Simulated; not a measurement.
# Al2ZnS4: core levels

Where do the core levels of Al2ZnS4 lie? The cell is a COD entry. Planned: a relaxation, then the dielectric response, then core holes.

Method: DFT, PBE, plane-wave PAW, default files, scalar-relativistic.

2 further runs of the same task are left out: 2 set aside as unsound or not needed.

## (1) The system as given

It takes space group Fd-3m (No. 227, cubic). Conventional cell: a = 10.005 Å, b = 10.005 Å, c = 10.005 Å, α = 90.00°, β = 90.00°, γ = 90.00°. Around Al (site symmetry -3m) lie 6 S at 2.36 Å. Zn (site symmetry -43m) has 4 S at 2.43 Å as nearest neighbours. S (site symmetry 3m) has 3 Al at 2.36 Å and 1 Zn at 2.43 Å as nearest neighbours.

As a file:

```xyz
14
Lattice="0.0000 5.0025 5.0025 5.0025 0.0000 5.0025 5.0025 5.0025 0.0000" Properties=species:S:1:pos:R:3 pbc="T T T"
Al    6.2531    6.2531    6.2531
Al    6.2531    3.7519    3.7519
Al    3.7519    3.7519    6.2531
Al    3.7519    6.2531    3.7519
Zn    0.0000    0.0000    0.0000
Zn    2.5013    2.5013    2.5013
S     8.6043    8.6043    8.6043
S     3.9020    6.1031    6.1031
S     6.4032    6.4032    8.6043
S     6.1031    3.9020    6.1031
S     8.6043    6.4032    6.4032
S     3.9020    3.9020    3.9020
S     6.4032    8.6043    6.4032
S     6.1031    6.1031    3.9020
```

## (2) Relaxing the atoms in the given cell

File input.yaml:

```yaml
crystal:
  lattice:
    - [0.0, 5.0025, 5.0025]
    - [5.0025, 0.0, 5.0025]
    - [5.0025, 5.0025, 0.0]
  atoms:
    - { symbol: Al, position: [0.625, 0.625, 0.625] }
    - { symbol: Al, position: [0.125, 0.625, 0.625] }
    - { symbol: Al, position: [0.625, 0.625, 0.125] }
    - { symbol: Al, position: [0.625, 0.125, 0.625] }
    - { symbol: Zn, position: [0.0, 0.0, 0.0] }
    - { symbol: Zn, position: [0.25, 0.25, 0.25] }
    - { symbol: S, position: [0.86, 0.86, 0.86] }
    - { symbol: S, position: [0.83, 0.39, 0.39] }
    - { symbol: S, position: [0.86, 0.86, 0.42] }
    - { symbol: S, position: [0.39, 0.83, 0.39] }
    - { symbol: S, position: [0.42, 0.86, 0.86] }
    - { symbol: S, position: [0.39, 0.39, 0.39] }
    - { symbol: S, position: [0.86, 0.42, 0.86] }
    - { symbol: S, position: [0.39, 0.39, 0.83] }
kpoints:
  mp_grid: { grid: [5, 5, 5] }
scf:
  occupations: { method: fermi_dirac, width: 0.02 }
hamiltonian:
  xc: pbe
  pseudopotentials: { kind: paw }
output:
  forces: true
  stress: true
  populations: true
  efg:
    quadrupole_moments_barn: { Al: 0.1466, Zn: 0.122, S: -0.0694 }
    contact_densities: true
  write_density: true
  write_potential: true
  elf: true
  volumetric_format: npy
relax:
  f_tol: 0.02
  max_steps: 60
```

The run is started by

```bash
$ dft run input.yaml --threads 1 --pin off --max-ram 3072MiB --backend cpu --events-out ev --progress --plain --runs-dir out
```

Output:

```text
Warning: output.stress: scf.convergence.dr2_threshold = 1e-7 eV (the SCF's general default) is looser than the 1.4e-9 eV advised for a printed stress (1e-10 eV for each atom of the cell: 14). What an SCF threshold leaves in a stress goes as its square root, and in the free energy as the threshold itself, and one threshold admits the most on a small cell: of the crystals measured, under no hybrid functional and no lock of the moments, on runs that ended without the residual-converged pass, on stresses that held no estimate of that error, the worst erred by over 100 MPa in a component at 1e-7 eV an atom and by under 5 at 1e-10. Every solve of this run answers to scf.convergence.dr2_threshold, and the tensor of one is reported: a single SCF on the reported geometry and on this run's grids (its basis.xc_grid and basis.ecutrho_ratio typed), with scf.convergence.dr2_threshold at 1.4e-9 eV or tighter, prints it and tightens no other solve. Else set scf.convergence.dr2_threshold to 1.4e-9 eV or tighter. The threshold is an SCF's pass mark: one that does not reach it within its budget of iterations ends unconverged, or closes short of it on a stop that the run arms, and scf.convergence.dr2_threshold's page says what that costs each kind of run
Warning: RAYON_NUM_THREADS=1 ignored (pool sized by the plan → 1); use --threads N
Engine: dft, aarch64-unknown-linux-gnu
Pseudopotentials: kind: paw
Pseudopotential: Al, paw, valence charge 3, recommended cutoff 420 eV (normal), Al.paw
Pseudopotential: Zn, paw, valence charge 12, recommended cutoff 420 eV (normal), Zn.paw
Pseudopotential: S, paw, valence charge 6, recommended cutoff 420 eV (normal), S.paw
Functional definition: PBE
  parameter kappa = 0.804
  parameter beta = 0.06672455060314922
  exchange = pbe_x(kappa = kappa, mu = beta*pi^2/3)
  correlation = pbe_c(beta = beta)
Crystal: 14 atoms, lattice volume = 250.375 Å³
Basis set: ecut = 420 eV, 4909 PW (Γ), exchange–correlation on 96×96×96 points (8 copies of the dense FFT grid, shifted against one another)
Bands: 56, of which v1, the nominal top of the filled ones, is band 42 counted from 1 (41 counted from 0)
Symmetry: 48 space group operations
Space group: Fd-3m (ITA 227), of the structure as read, at distance tolerance 6.3e-5 Å
k-points: 10 of 125
Non-local potential: Al, projectors of the file, l = 0: 2, l = 1: 2, l = 2: 1
Non-local potential: Zn, projectors of the file, l = 0: 2, l = 1: 2, l = 2: 3, l = 3: 1
Non-local potential: S, projectors of the file, l = 0: 2, l = 1: 2, l = 2: 2
PAW form: soft (Blöchl's): semilocal exchange-correlation on the pseudo side does not see the compensation charge
PAW one-centre angular grid: Al, 110 points (default); XC on 64 Gauss nodes
PAW one-centre angular grid: Zn, 590 points (default); XC on 64 Gauss nodes
PAW one-centre angular grid: S, 110 points (default); XC on 64 Gauss nodes
Initial density: superposition of atomic densities (neutral atoms: chi_scale 0, normalization atom), corrected by the library's trained network
Initial wavefunctions: pseudopotential atomic-orbital guess
Functional: x = pbe(κ = 0.804, μ = 0.2195149727645171), c = pbe(β = 0.06672455060314922)
SCF iter   1: F=—  HF=-16018.192943 eV  |F-HF|=—  |Δ(HF+E_count)|=         —  Δρ=1.15e-3  dr2=3.27e-3  ethr=1.77e-3  ⟨swp⟩=10.2  Hψ=3037  notcnv=0  defer=5
preconditioner: auto → Resta (q_TF=auto, 2.274 Å⁻¹)  ε∞=5.2  [insulator: Δε(μ)=2.150 eV  Ē_g=10.553 eV  σ=0.020 eV  W_gap=1.00  n_scr=58 (ndim 8)  ℏωp=21.5 eV  f_vac=0.000  D(μ)=0.00/eV (n_scr^D=0)  ε∞_Penn≈5.2]
SCF iter   2: F=—  HF=-16018.188310 eV  |F-HF|=—  |Δ(HF+E_count)|=   4.63e-3  Δρ=6.09e-4  dr2=6.43e-4  ethr=3.89e-6  ⟨swp⟩=2.1  Hψ=1127  notcnv=0  defer=49
SCF iter   3: F=—  HF=-16018.188852 eV  |F-HF|=—  |Δ(HF+E_count)|=   5.42e-4  Δρ=1.37e-4  dr2=3.11e-5  ethr=7.66e-7  ⟨swp⟩=2.0  Hψ=866  notcnv=0  defer=49
iter 4 did not close the SCF: its close was put off for the readings that it lacked (scf_convergence_deferred on its scf_iter line)
SCF iter   4: F=-16018.188890 eV  HF=-16018.188883 eV  |F-HF|=6.67e-6  |Δ(HF+E_count)|=   3.14e-5  Δρ=5.24e-5  dr2=3.70e-6  ethr=3.70e-8  ⟨swp⟩=2.2  Hψ=882  notcnv=0  defer=49
iter 5 did not close the SCF: its close was put off for the readings that it lacked (scf_convergence_deferred on its scf_iter line)
SCF iter   5: F=-16018.188890 eV  HF=-16018.188891 eV  |F-HF|=1.02e-6  |Δ(HF+E_count)|=   8.27e-6  Δρ=1.88e-5  dr2=5.84e-7  ethr=4.41e-9  ⟨swp⟩=2.0  Hψ=902  notcnv=0  defer=49
SCF iter   6: F=-16018.188891 eV  HF=-16018.188891 eV  |F-HF|=1.80e-8  |Δ(HF+E_count)|=   1.92e-7  Δρ=9.11e-6  dr2=1.47e-7  ethr=6.95e-10  ⟨swp⟩=6.0  Hψ=3510  notcnv=0
SCF 1 converged in 6 iterations: F = -16018.188891 eV  dr2 = 1.47e-7
relax step   1: F+E_penalty+E_count = -16018.18889128 eV  Δ(F+E_penalty+E_count) = +0.000e0 eV  max|allowed force component| = 1.064e0 eV/Å  Δτ_max = 0.0000 Å  (6 SCF iters, dr2 threshold 1.00e-5 eV, accepted)
[... 11 lines left out ...]
relax step   2: F+E_penalty+E_count = -16018.91056006 eV  Δ(F+E_penalty+E_count) = -7.217e-1 eV  max|allowed force component| = 2.173e-2 eV/Å  Δτ_max = 0.0956 Å  (6 SCF iters, dr2 threshold 7.07e-5 eV, accepted)
[... 6 lines left out ...]
relax step   3: F+E_penalty+E_count = -16018.91056031 eV  Δ(F+E_penalty+E_count) = -2.451e-7 eV  max|allowed force component| = 2.178e-2 eV/Å  Δτ_max = 0.0000 Å  (3 SCF iters, accepted)
[... 7 lines left out ...]
relax step   4: F+E_penalty+E_count = -16018.91085696 eV  Δ(F+E_penalty+E_count) = -2.967e-4 eV  max|allowed force component| = 6.886e-4 eV/Å  Δτ_max = 0.0019 Å  (5 SCF iters, accepted)
NSCF: frozen V_eff on 10 k-points
the band table was solved once a step of the walk had ended and its energy, with any forces and stress, was formed, with the checks that follow a solve (2878 applications of the Hamiltonian). They found nothing against the state; the energy, forces and stress were not computed again (output.eigenvalues in the input reference)
SCF converged after 5 iterations
Free energy (F): -16018.910857 eV
Harris-Foulkes:  -16018.910857 eV  (|F-HF|=5.10e-9)
Internal energy: -16018.910857 eV  (E = F + TS)
E sigma→0 (E₀):  -16018.910857 eV
Fermi energy:    7.427306 eV
--- Per-component energies (eV) ---
  E_band       = 77.160027
  E_kinetic    = 1228.415656
  E_local      = -5072.524692  (includes V_loc(G=0)·N_el)
  E_nonlocal   = 1492.061604
  E_hartree    = 2104.009889
  E_xc         = -1218.699644
  E_vxc        = -931.012035  (∫ρ·V_xc dr)
  E_paw        = -10327.383375  (= ΣΔE_a)
  E_vpaw       = -847.795974  (= ΣTr[D̂ρ^β])
  E_aug_tail   = -0.000725  (compensation charges beyond the density's cutoff)
  E_ewald      = -4224.789570
  E_smearing   = -0.000000  (= −TS)
  E_closure    = -0.000000  (closes the sum)
  Σ components = -16018.910857   (vs F -16018.910857, Δ=0.00e0)
--- Forces (eV/Å), atoms counted from 1 ---
  atom   1  Al    -0.00000000     0.00000000    -0.00000000
  atom   2  Al    -0.00000000    -0.00000000     0.00000000
  atom   3  Al    -0.00000000     0.00000000     0.00000000
  atom   4  Al    -0.00000000     0.00000000     0.00000000
  atom   5  Zn    -0.00000000    -0.00000000    -0.00000000
  atom   6  Zn    -0.00000000    -0.00000000     0.00000000
  atom   7  S      0.00068863     0.00068863     0.00068863
  atom   8  S     -0.00068863     0.00068863     0.00068863
  atom   9  S     -0.00068863    -0.00068863     0.00068863
  atom  10  S      0.00068863    -0.00068863     0.00068863
  atom  11  S      0.00068863    -0.00068863    -0.00068863
  atom  12  S     -0.00068863    -0.00068863    -0.00068863
  atom  13  S     -0.00068863     0.00068863    -0.00068863
  atom  14  S      0.00068863     0.00068863    -0.00068863
  max |Σ_I F_I| component: 3.95e-17 eV/Å
--- Stress (GPa, compression-positive) ---
        2.224173      -0.000000       0.000000
       -0.000000       2.224173      -0.000000
        0.000000       0.000000       2.224173
  P = ⅓ Tr σ = 2.2242 GPa (22.242 kbar)
--- PAW observables at the nuclei: V_zz in 10²¹ V/m², potentials from the cell's mean, atoms counted from 1 ---
  atom   1  Al V_zz =    -0.198000   η = 0.0000   by run symmetry: allowed   C_q = -0.7019 MHz
            electrostatic potential = -1227.462706 V   contact ρ = 10080.884845 e/Å³
  atom   2  Al V_zz =    -0.198000   η = 0.0000   by run symmetry: allowed   C_q = -0.7019 MHz
            electrostatic potential = -1227.462706 V   contact ρ = 10080.884845 e/Å³
  atom   3  Al V_zz =    -0.198000   η = 0.0000   by run symmetry: allowed   C_q = -0.7019 MHz
            electrostatic potential = -1227.462706 V   contact ρ = 10080.884845 e/Å³
  atom   4  Al V_zz =    -0.198000   η = 0.0000   by run symmetry: allowed   C_q = -0.7019 MHz
            electrostatic potential = -1227.462706 V   contact ρ = 10080.884845 e/Å³
  atom   5  Zn V_zz =    +0.000000   η = 0.0000   by run symmetry: forbidden   C_q = +0.0000 MHz
            electrostatic potential = -3941.759580 V   contact ρ = 166603.752810 e/Å³
  atom   6  Zn V_zz =    +0.000000   η = 0.0000   by run symmetry: forbidden   C_q = +0.0000 MHz
            electrostatic potential = -3941.759580 V   contact ρ = 166603.752810 e/Å³
  atom   7  S  V_zz =    +3.096644   η = 0.0000   by run symmetry: allowed   C_q = -5.1964 MHz
            electrostatic potential = -1633.765757 V   contact ρ = 19765.219465 e/Å³
  atom   8  S  V_zz =    +3.096644   η = 0.0000   by run symmetry: allowed   C_q = -5.1964 MHz
            electrostatic potential = -1633.765757 V   contact ρ = 19765.219465 e/Å³
  atom   9  S  V_zz =    +3.096644   η = 0.0000   by run symmetry: allowed   C_q = -5.1964 MHz
            electrostatic potential = -1633.765757 V   contact ρ = 19765.219465 e/Å³
  atom  10  S  V_zz =    +3.096644   η = 0.0000   by run symmetry: allowed   C_q = -5.1964 MHz
            electrostatic potential = -1633.765757 V   contact ρ = 19765.219465 e/Å³
  atom  11  S  V_zz =    +3.096644   η = 0.0000   by run symmetry: allowed   C_q = -5.1964 MHz
            electrostatic potential = -1633.765757 V   contact ρ = 19765.219465 e/Å³
  atom  12  S  V_zz =    +3.096644   η = 0.0000   by run symmetry: allowed   C_q = -5.1964 MHz
            electrostatic potential = -1633.765757 V   contact ρ = 19765.219465 e/Å³
  atom  13  S  V_zz =    +3.096644   η = 0.0000   by run symmetry: allowed   C_q = -5.1964 MHz
            electrostatic potential = -1633.765757 V   contact ρ = 19765.219465 e/Å³
  atom  14  S  V_zz =    +3.096644   η = 0.0000   by run symmetry: allowed   C_q = -5.1964 MHz
            electrostatic potential = -1633.765757 V   contact ρ = 19765.219465 e/Å³
--- Band table (eV; the first three rows and the last of 10) ---
  k-point 0: bands = ["-7.6664", "-6.1572", "-5.7444", "-5.7444", "-5.7444", "-5.3258", "-5.3258", "-5.3258", "-0.3458", "0.0562", "0.0562", "0.0562", "0.0819", "0.0819", "0.1463", "0.1463", "0.1463", "0.2590", "0.2620", "0.2620", "0.3047", "0.3047", "0.3047", "1.6929", "1.6929", "3.6515", "3.6515", "3.6515", "4.2495", "4.2495", "4.2495", "5.3743", "5.3743", "5.3743", "5.4196", "5.4196", "5.7473", "5.7473", "5.7473", "6.1447", "6.1447", "6.1447", "8.6591", "8.6591", "8.6591", "8.7297", "9.1592", "9.8666", "11.1741", "11.1741", "11.1741", "11.2893", "11.2893", "12.1309", "12.1309", "12.1309"]
[... 3 lines left out ...]
--- Relaxed structure (4 steps of the walk, 4 accepted, 0 SCFs on fresh bases) ---
  F+E_penalty+E_count = -16018.91085696 eV   max|allowed force component| = 6.886e-4 eV/Å
  atoms:
    - { symbol: Al, position: [0.625, 0.625, 0.625] }
    - { symbol: Al, position: [0.1250000000000001, 0.625, 0.625] }
    - { symbol: Al, position: [0.625, 0.625, 0.1250000000000001] }
    - { symbol: Al, position: [0.625, 0.1250000000000001, 0.625] }
    - { symbol: Zn, position: [-4.535892575687177e-19, 7.477256361968985e-19, -4.489449989588147e-20] }
    - { symbol: Zn, position: [0.25, 0.25, 0.25] }
    - { symbol: S, position: [0.8656278282308068, 0.8656278282308068, 0.8656278282308068] }
    - { symbol: S, position: [0.8468834846924203, 0.3843721717691932, 0.38437217176919325] }
    - { symbol: S, position: [0.8656278282308068, 0.8656278282308068, 0.4031165153075795] }
    - { symbol: S, position: [0.3843721717691932, 0.8468834846924203, 0.38437217176919325] }
    - { symbol: S, position: [0.4031165153075795, 0.8656278282308068, 0.8656278282308069] }
    - { symbol: S, position: [0.3843721717691932, 0.3843721717691932, 0.3843721717691932] }
    - { symbol: S, position: [0.8656278282308068, 0.4031165153075795, 0.8656278282308069] }
    - { symbol: S, position: [0.3843721717691932, 0.3843721717691932, 0.8468834846924203] }
--- Löwdin populations: 14 sites ---
  site symbol       q [e]
     0     Al      2.4927
     1     Al      2.4927
     2     Al      2.4927
     3     Al      2.4927
     4     Zn     10.7078
     5     Zn     10.7078
     6      S      6.4741
     7      S      6.4741
     8      S      6.4741
     9      S      6.4741
    10      S      6.4741
    11      S      6.4741
    12      S      6.4741
    13      S      6.4741
  spilling = 0.009774 (of n_electrons = 84.000000)
```

Run time: 30 s. Hardware: 1 thread of Arm Neoverse V2, shared host; peak memory 0.57 GiB.

Step by step:

```csv
step,energy change (eV),largest force component (eV/Å)
1,0.0000,1.064
2,-0.7217,0.022
3,-0.7217,0.022
4,-0.7220,0.001
```

Largest displacement: 0.098 Å (atom 9 and its like, S); mean 0.056 Å.

The run ends with gap on the mesh 2.49 eV, largest force 0.001 eV/Å, pressure 2.2 GPa.

Site by site (atoms counted from 1):

```tsv
site	atoms	first shell	V_zz (10²¹ V/m²)	η	C_Q (MHz)
Al	1, 2, 3, 4	6 S at 2.41 Å	-0.20	0.00	-0.702 (²⁷Al)
Zn	5, 6	4 S at 2.33 Å	0.00	–	0 (⁶⁷Zn)
S	7, 8, 9, 10, …	1 Zn at 2.33 Å, 3 Al at 2.41 Å	3.10	0.00	-5.20 (³³S)
```

V_zz is the principal component of the electric field gradient with the largest magnitude, η = (V_xx − V_yy)/V_zz and C_Q = eQV_zz/h. Q values from Pyykkö, Mol. Phys. 116, 1328 (2018).

Direction of the V_zz axis (Cartesian unit vector):

| site | atom | x | y | z |
| --- | --- | --- | --- | --- |
| Al | 1 | 0.58 | 0.58 | 0.58 |
| S | 7 | 0.58 | 0.58 | 0.58 |

Density in a lattice plane of the grid's cell (edges 7.07 and 7.07 Å, at 0.384 of the third edge), which holds S.

Ten even steps from ' ' (0.04 e/Å³) to '@' (1.14 e/Å³):
```
..      ..--**@@@@%%**--..      ..--##@@@@@@##--
--..    ..--**@@####@@##--..    ..--##%%++==%%##
**--..    ::++@@##..==@@##--..    ::++%%##--**@@
##==..    ..--**@@##++@@@@==::    ..::++@@@@%%@@
++--..      ..--++%%@@@@%%++::..    ..::==**####
::::..        ..::--++++++--::..        ..::::--
                ......::::......                
          ................    ............      
        ..::--====--....      ..::--====--..    
        ..--++%%@@##++::..    ..--++%%@@%%++::  
..      ..--**@@%%%%@@**--..  ..--**@@%%%%@@**--
::..    ..::++@@**..++@@**::....::++@@**..++@@**
++::......::--##@@++==@@%%==......--##@@++==@@@@
**--::::::::::==##@@@@@@%%++::..  ..--**@@@@@@@@
==--::--++++--::--==****++==::..    ..::==******
::....::++**++--....::::::::..        ....::::::
      ..::====--..                              
        ..::::::..                ........      
        ....::--::..            ..::----::..    
        ..::==++++==::          ..--++####++::..
```
Columns run along the first of these edges and rows up along the second, over one cell in 24 and 20 even steps from the bottom left corner. Atoms in the plane (fractional): S at (0.85, 0.38), S at (0.38, 0.38), S at (0.87, 0.87), S at (0.38, 0.85).

ELF in the same plane.

Values, 12 rows by 12 columns:
```
0.74 0.09 0.48 0.84 0.56 0.79 0.73 0.08 0.51 0.81 0.22 0.68
0.87 0.51 0.20 0.84 0.47 0.04 0.86 0.52 0.19 0.84 0.62 0.22
0.85 0.69 0.14 0.46 0.83 0.70 0.83 0.70 0.15 0.43 0.84 0.81
0.57 0.30 0.14 0.15 0.22 0.58 0.65 0.36 0.15 0.15 0.19 0.51
0.04 0.05 0.30 0.70 0.53 0.16 0.13 0.12 0.36 0.70 0.52 0.08
0.13 0.04 0.53 0.85 0.84 0.77 0.30 0.13 0.65 0.83 0.86 0.73
0.68 0.11 0.38 0.85 0.21 0.34 0.77 0.16 0.58 0.70 0.04 0.79
0.86 0.22 0.16 0.66 0.83 0.21 0.84 0.53 0.22 0.83 0.47 0.56
0.82 0.23 0.18 0.18 0.66 0.85 0.85 0.70 0.15 0.46 0.84 0.84
0.49 0.20 0.18 0.18 0.16 0.38 0.53 0.30 0.14 0.14 0.20 0.48
0.04 0.06 0.20 0.23 0.22 0.11 0.04 0.05 0.30 0.69 0.51 0.09
0.16 0.04 0.49 0.82 0.86 0.68 0.13 0.04 0.57 0.85 0.87 0.74
```
Columns run along the first of these edges and rows up along the second, over one cell in 12 and 12 even steps from the bottom left corner. Atoms in the plane (fractional): S at (0.85, 0.38), S at (0.38, 0.38), S at (0.87, 0.87), S at (0.38, 0.85).

Both are smooth fields of the valence electrons: close to the nuclei they are not physical.

Maxima of ELF outside the ion cores: 0.92 on the S–Al line, 0.9 Å from S; 0.89 on the S–Zn line, 0.9 Å from S; 0.89 in the shell around S, 0.7 Å from S.

(Part 1 of 3 ends here.)
